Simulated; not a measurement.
## How much do the gradients of CO2 with sulfur replacing O depend on the method?

Cell: a supercell of CO2 (space group P4_2/mnm) built from a computed structure from the Materials Project (it need not be an observed phase), with the ions relaxed around the defect (PBE).

Space group Amm2 (No. 38); a = 9.3755, b = 11.9564, c = 11.9564 Å.

| site | Wyckoff | site symmetry | x | y | z |
| --- | --- | --- | --- | --- | --- |
| C1 | 2b | mm2 | 0.5000 | 0.5000 | 0.2809 |
| C2 | 2a | mm2 | 0.0000 | 0.5000 | 0.2508 |
| C3 | 4e | m.. | 0.5000 | 0.7557 | 0.9926 |
| C4 | 4d | m.. | 0.0000 | 0.7512 | 0.9998 |
| C7 | 2b | mm2 | 0.5000 | 0.0000 | 0.2569 |
| C8 | 2a | mm2 | 0.0000 | 0.0000 | 0.2459 |
| C9 | 8f | 1 | 0.7554 | 0.2442 | 0.2497 |
| C11 | 4c | .m. | 0.7635 | 0.5000 | 0.9954 |
| C13 | 4c | .m. | 0.7554 | 0.5000 | 0.5009 |
| S | 2b | mm2 | 0.5000 | 0.5000 | 0.1510 |
| O18 | 2a | mm2 | 0.0000 | 0.5000 | 0.1531 |
| O19 | 4e | m.. | 0.5000 | 0.7497 | 0.8951 |
| O20 | 4d | m.. | 0.0000 | 0.7496 | 0.9021 |
| O23 | 2b | mm2 | 0.5000 | 0.0000 | 0.1593 |
| O24 | 2a | mm2 | 0.0000 | 0.0000 | 0.1482 |
| O25 | 2b | mm2 | 0.5000 | 0.5000 | 0.3787 |
| O26 | 2a | mm2 | 0.0000 | 0.5000 | 0.3484 |
| O27 | 4e | m.. | 0.5000 | 0.7607 | 0.0902 |
| O28 | 4d | m.. | 0.0000 | 0.7525 | 0.0975 |
| O31 | 2b | mm2 | 0.5000 | 0.0000 | 0.3547 |
| O32 | 2a | mm2 | 0.0000 | 0.0000 | 0.3436 |
| O33 | 8f | 1 | 0.7598 | 0.3418 | 0.2508 |
| O35 | 8f | 1 | 0.7626 | 0.5977 | 0.9955 |
| O37 | 8f | 1 | 0.7554 | 0.5977 | 0.5008 |
| O39 | 8f | 1 | 0.7508 | 0.8535 | 0.2486 |

One atom of each set is listed; the run and its k-mesh use a cell of 48 atoms with edges of 8.45, 8.45, 9.38 Å.

First run. Level of theory: DFT, PBE, plane waves and PAW, scalar-relativistic, 420 eV cutoff, Γ-centred 2×2×2 k-points, Fermi–Dirac smearing 0.01 eV.

| site | V_zz (10²¹ V/m²) | η |
| --- | --- | --- |
| C1 | -3.23 | 0.08 |
| C2 | -2.90 | 0.05 |
| C3 | -2.89 | 0.06 |
| C4 | -2.90 | 0.05 |
| C7 | -2.90 | 0.05 |
| C8 | -2.90 | 0.05 |
| C9 | -2.89 | 0.04 |
| C11 | -2.90 | 0.06 |
| C13 | -2.90 | 0.05 |
| S | 16.42 | 0.01 |
| O23 | 7.05 | 0.04 |
| O25 | 3.94 | 0.26 |
| O31 | 7.49 | 0.06 |
| O35 | 7.21 | 0.08 |

Second run. The same atoms and settings, except that the functional is r2SCAN and the cutoff is 500 eV.

(1) Given the first result, estimate the second.

Answers

(1) 

| site | V_zz | η | change of V_zz |
| --- | --- | --- | --- |
| C1 | -3.73 | 0.08 | -0.50 |
| C2 | -3.53 | 0.05 | -0.63 |
| C3 | -3.51 | 0.05 | -0.62 |
| C4 | -3.52 | 0.04 | -0.62 |
| C7 | -3.52 | 0.05 | -0.62 |
| C8 | -3.52 | 0.05 | -0.62 |
| C9 | -3.51 | 0.04 | -0.62 |
| C11 | -3.52 | 0.05 | -0.62 |
| C13 | -3.52 | 0.05 | -0.62 |
| S | 16.83 | 0.00 | +0.41 |
| O23 | 7.63 | 0.04 | +0.58 |
| O25 | 4.36 | 0.25 | +0.42 |
| O31 | 8.07 | 0.06 | +0.58 |
| O35 | 7.79 | 0.07 | +0.58 |

The largest change of V_zz is on C2, from -2.90 to -3.53. In per cent, |V_zz| changes by +16 to +22 on C, +2 on S, +8 to +11 on O (all sites that start above 0.5). The table leaves out 11 of the 25 sites, with |V_zz| up to 7.89; their tensors move by 0.58 at most along any direction. The statements above cover all sites.

The defect repeats with the cell of 48 atoms, so it feels its images: sites between two images don't show the values beside a lone defect, and zeros or small values of η there can come from the images' arrangement. C and O carry a gradient in the pure host already, so the values there aren't the defect's effect alone. The relaxation keeps the site symmetry mm2 of the start, so the impurity can move only along its axis; a start off the site could end lower.

Timing: of two timed runs behind this (inputs of 48 atoms), the shorter took 2.3 min of wall time and the longer 3.3 min, on one thread of Arm Neoverse V2. Launch command: `dft run input.yaml --threads 1 --pin off --max-ram 3072MiB --backend cpu --events-out ev --progress --plain --runs-dir out`. The machines were shared, and the program was a development build.
